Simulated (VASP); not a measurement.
# GaAs, energy and pressure at two fixed cells: which settings are enough?

GaAs, R3m (no. 160), 2 atoms in the cell. RSCAN; PAW potentials As, Ga_d (PBE set). VASP 6.6.1.

Wanted: energy difference within 1 meV/atom; pressure within 0.1 GPa; forces within 0.005 eV/Å; gap on the mesh within 0.01 eV.

Second cell: the displaced cell, volume scaled by 1.03.

The series start from ENCUT (eV): 520; k mesh: 6 x 6 x 6; PREC and ADDGRID: Accurate; LMAXTAU: 6; LASPH: yes; EDIFF (eV): 1e-7; ALGO and mixing: Normal; LREAL: no; GGA_COMPAT: no. Each series keeps the choices made before it, and each single choice may use up half of a tolerance. Times cover all steps of a run.

## ENCUT (eV)

| ENCUT (eV) | Energy difference (meV/atom) | Pressure (GPa) | Forces, largest deviation (eV/Å) | Gap on the mesh (eV) | Time (s) |
|---|---|---|---|---|---|
| 300 | 1.3 | 0.68 | 0.0015 | 0.785 | 31 |
| 350 | 2.1 | 0.62 | 0.0026 | 0.785 | 42 |
| 400 | 2.0 | 0.41 | 0.0147 | 0.785 | 51 |
| 450 | 1.9 | 0.54 | 0.0157 | 0.785 | 52 |
| 520 | 1.6 | 0.70 | 0.0012 | 0.786 | 56 |
| 600 | 1.5 | 0.67 | 0.0069 | 0.786 | 66 |
| 700 | 1.6 | 0.71 | 0.0002 | 0.786 | 96 |
| 800 | 1.5 | 0.73 | 0.0001 | 0.786 | 113 |
| 900 (reference) | 1.5 | 0.72 | 0.0000 | 0.786 | 111 |

Chosen: 700, the loosest value from which every tighter one stays within half of the tolerance.

## k mesh

| k mesh | Energy difference (meV/atom) | Pressure (GPa) | Forces, largest deviation (eV/Å) | Gap on the mesh (eV) | Time (s) |
|---|---|---|---|---|---|
| 4 x 4 x 4 | 0.6 | 0.97 | 0.0028 | 0.779 | 53 |
| 6 x 6 x 6 | 1.6 | 0.71 | 0.0006 | 0.786 | 96 |
| 8 x 8 x 8 | 1.5 | 0.72 | 0.0001 | 0.787 | 151 |
| 10 x 10 x 10 (reference) | 1.5 | 0.73 | 0.0000 | 0.787 | 235 |

Chosen: 6 x 6 x 6.

## PREC and ADDGRID

| PREC and ADDGRID | Energy difference (meV/atom) | Pressure (GPa) | Forces, largest deviation (eV/Å) | Gap on the mesh (eV) |
|---|---|---|---|---|
| Low | 1.6 | 0.63 | 0.0856 | 0.787 |
| Normal | 1.9 | 0.60 | 0.0161 | 0.785 |
| Accurate | 1.6 | 0.71 | 0.0001 | 0.786 |
| Accurate, ADDGRID (reference) | 1.6 | 0.71 | 0.0000 | 0.786 |

Chosen: Accurate.

## LMAXTAU

| LMAXTAU | Energy difference (meV/atom) | Pressure (GPa) | Forces, largest deviation (eV/Å) | Gap on the mesh (eV) |
|---|---|---|---|---|
| 0 | 1.4 | 0.73 | 0.0007 | 0.786 |
| 2 | 1.4 | 0.73 | 0.0005 | 0.786 |
| 4 | 1.6 | 0.71 | 0.0010 | 0.786 |
| 6 | 1.6 | 0.71 | 0.0000 | 0.786 |
| 8 (reference) | 1.6 | 0.71 | 0.0000 | 0.786 |

Chosen: 0.

## LASPH

| LASPH | Energy difference (meV/atom) | Pressure (GPa) | Forces, largest deviation (eV/Å) | Gap on the mesh (eV) | Time (s) |
|---|---|---|---|---|---|
| no | 1.5 | 0.75 | 0.0036 | 0.786 | 64 |
| yes (reference) | 1.4 | 0.73 | 0.0000 | 0.786 | 72 |

Chosen: yes; the one before it in the list is off by more than half of the tolerance.

## EDIFF (eV)

| EDIFF (eV) | Energy difference (meV/atom) | Pressure (GPa) | Forces, largest deviation (eV/Å) | Gap on the mesh (eV) |
|---|---|---|---|---|
| 0.0001 | 1.4 | 0.80 | 0.0001 | 0.782 |
| 1e-5 | 1.4 | 0.76 | 0.0000 | 0.785 |
| 1e-6 | 1.4 | 0.72 | 0.0000 | 0.786 |
| 1e-7 | 1.4 | 0.73 | 0.0000 | 0.786 |
| 1e-8 (reference) | 1.4 | 0.73 | 0.0000 | 0.786 |

Chosen: 1e-5.

## ALGO and mixing

| ALGO and mixing | Energy difference (meV/atom) | Pressure (GPa) | Forces, largest deviation (eV/Å) | Gap on the mesh (eV) | Time (s) |
|---|---|---|---|---|---|
| Normal | 1.4 | 0.76 | 0.0000 | 0.785 | 54 |
| Fast | 1.4 | 0.77 | 0.0000 | 0.787 | 76 |
| All | 1.4 | 0.74 | 0.0000 | 0.786 | 58 |
| Damped, TIME 0.4 | 1.4 | 0.71 | 0.0000 | 0.786 | 58 |
| Normal, LMIXTAU off | 1.4 | 0.57 | 0.0001 | 0.786 | 38 |

Chosen: Normal; no other choice that stays within half of the tolerance saves 30 % of the time.

All of these runs have EDIFF = 1e-5, as chosen above, so part of the differences may be unfinished self-consistency or another electronic state.

## LREAL

| LREAL | Energy difference (meV/atom) | Pressure (GPa) | Forces, largest deviation (eV/Å) | Gap on the mesh (eV) | Time (s) |
|---|---|---|---|---|---|
| no | 1.4 | 0.76 | 0.0000 | 0.785 | 54 |
| Auto | 1.4 | 0.77 | 0.0024 | 0.784 | 57 |

Chosen: no.

## GGA_COMPAT

| GGA_COMPAT | Energy difference (meV/atom) | Pressure (GPa) | Forces, largest deviation (eV/Å) | Gap on the mesh (eV) | Time (s) |
|---|---|---|---|---|---|
| no | 1.4 | 0.76 | 0.0000 | 0.785 | 54 |
| yes | 1.4 | 0.76 | 0.0003 | 0.785 | 52 |

Chosen: no.

## All choices together

| Input | Energy difference (meV/atom) | Pressure (GPa) | Forces, largest deviation (eV/Å) | Gap on the mesh (eV) |
|---|---|---|---|---|
| program defaults, coarse mesh (naive) | 0.9 | 0.67 | 0.0041 | 0.780 |
| chosen settings | 1.4 | 0.76 | 0.0011 | 0.785 |
| reference settings throughout | 1.4 | 0.74 | 0.0000 | 0.788 |

The tolerance is met.

Values of the reference run: Forces: 0.2554, 0.2554, 0.2554, -0.2554, -0.2554, -0.2554 eV/Å.

## The input

INCAR:
```
SYSTEM = GaAs
PREC = Accurate
ENCUT = 700
EDIFF = 1E-5
ISMEAR = 0
SIGMA = 0.02
LREAL = .False.
LASPH = .True.
GGA_COMPAT = .False.
ALGO = Normal
NELM = 150
ISIF = 2
LWAVE = .False.
LCHARG = .False.
METAGGA = RSCAN
LMIXTAU = .True.
NBANDS = 16
KPAR = 4
LMAXTAU = 0
```

KPOINTS:
```
Automatic mesh
0
Gamma
  6 6 6
  0 0 0
```

POSCAR.step1:
```
GaAs
1.0
    0.0000000000      2.8548404342      2.8548404342
    2.8548404342      0.0000000000      2.8548404342
    2.8548404342      2.8548404342      0.0000000000
As Ga
1 1
Direct
    0.7500000000      0.7500000000      0.7500000000
    0.0051059500      0.0051059500      0.0051059500
```

POSCAR.step2:
```
GaAs
1.0
    0.0000000000      2.8268500000      2.8268500000
    2.8268500000      0.0000000000      2.8268500000
    2.8268500000      2.8268500000      0.0000000000
As Ga
1 1
Direct
    0.7500000000      0.7500000000      0.7500000000
    0.0051059500      0.0051059500      0.0051059500
```

Commands (each step's output is kept before the next begins):
```
cat potpaw_PBE.64/As/POTCAR potpaw_PBE.64/Ga_d/POTCAR > POTCAR
cp POSCAR.step1 POSCAR
mpirun -np 4 vasp_std > vasp.out
rm WAVECAR CHG
cp POSCAR.step2 POSCAR
mpirun -np 4 vasp_std > vasp.out
```

The naive input happens to agree within the tolerance here, in 3.9 s.

Limits: One atom is displaced by 0.05 Å on purpose; pressure, forces and gap belong to that cell (POSCAR.step2), and the energy difference is that of POSCAR.step1 less this one; the gap is that of the mesh's own k points, so odd and even meshes can disagree.

The chosen input took VASP 6.6.1 54 s on 4 cores (AMD EPYC 9R45 (Zen 5)), a shared host.

## An input that fails: few steps

The electronic loop stops at its limit of 5 steps.

Changes against the starting input:
```
- NELM = 150
+ NELM = 5
```
